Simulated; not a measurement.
# Calculated field gradients at the nuclei for CdTeMoO6

The cell is a computed structure from the Materials Project (it need not be an observed phase), taken as it stands.

```cif
data_CdTeMoO6
_symmetry_space_group_name_H-M 'P-42_1m'
_symmetry_Int_Tables_number 113
_cell_length_a 5.3616
_cell_length_b 5.3616
_cell_length_c 9.3456
_cell_angle_alpha 90.000
_cell_angle_beta 90.000
_cell_angle_gamma 90.000
loop_
_atom_site_label
_atom_site_type_symbol
_atom_site_symmetry_multiplicity
_atom_site_Wyckoff_symbol
_atom_site_fract_x
_atom_site_fract_y
_atom_site_fract_z
Cd Cd 2 b 0.0000 0.0000 0.5000
Te Te 2 c 0.5000 0.0000 0.7555
Mo Mo 2 c 0.5000 0.0000 0.1864
O7 O 4 e 0.6821 0.1821 0.0729
O9 O 4 e 0.1920 0.6920 0.3777
O11 O 4 e 0.7812 0.2812 0.7146
```

One atom of each set is listed.

Method: Kohn–Sham DFT, PBE, plane waves and PAW, scalar-relativistic, 420 eV cutoff, Γ-centred 4×4×3 k-points, Fermi–Dirac smearing 0.02 eV.

V_zz is the principal component of the electric field gradient with the largest magnitude, η = (V_xx − V_yy)/V_zz and C_Q = eQV_zz/h.

97Mo: I = 5/2, Q = 255.0 mb; ¹⁷O: I = 5/2, Q = -25.58 mb. Q values from Pyykkö, Mol. Phys. 116, 1328 (2018).

Question: What field gradients does the calculation give at each kind of site?

Answer: 

| site | atoms | first shell | V_xx, V_yy, V_zz (10²¹ V/m²) | η | C_Q (MHz) |
| --- | --- | --- | --- | --- | --- |
| Cd | 2 | 4 O at 2.26 Å; also 4 O at 2.77 Å | -0.92, -0.92, 1.83 | 0.00 | – |
| Te | 2 | 4 O at 1.92–2.17 Å | 8.41, 37.5, -45.9 | 0.63 | – |
| Mo | 2 | 4 O at 1.74–1.90 Å; also 2 O at 2.94 Å | 0.15, 8.25, -8.40 | 0.96 | -51.8 |
| O7 | 4 | 1 Mo at 1.74 Å; also 2 Te at 2.90–3.27 Å | 0.59, 0.82, -1.41 | 0.17 | 0.870 |
| O9 | 4 | 1 Te at 1.92 Å, 2 Cd at 2.26 Å; also 1 Mo at 2.94 Å | -2.80, -7.54, 10.34 | 0.46 | -6.39 |
| O11 | 4 | 1 Mo at 1.90 Å, 1 Te at 2.17 Å, angle 141°; also 2 Cd at 2.77 Å | -1.37, -5.58, 6.95 | 0.61 | -4.30 |

An axis of threefold or higher order runs through Cd, so V_zz lies along it and η is zero. At Te V_zz points towards the open side of its shell (within 1°). At O9 V_zz points along its shortest bond, to Te (within 5°). At O11 V_zz runs parallel to the line that joins its two neighbours (within 10°).

Cd, Te have no stable isotope with a ground-state quadrupole moment in the table, so no C_Q is given.

The largest force is 1.0 eV/Å, so the atoms aren't at the calculated equilibrium and relaxing them would move these values. Without spin–orbit coupling the gradients at and beside Te can be off by some per cent, at some sites by more. Where η is near 1 the sign of V_zz means little.

Hardware: 1 thread of Arm Neoverse V1 (aarch64; 8 cores open to the job, memory cap 2.5 GiB, no GPU), a shared host with a load of 0.3 a core. Wall time 55 s, CPU time 55 s, peak memory 0.65 GiB.
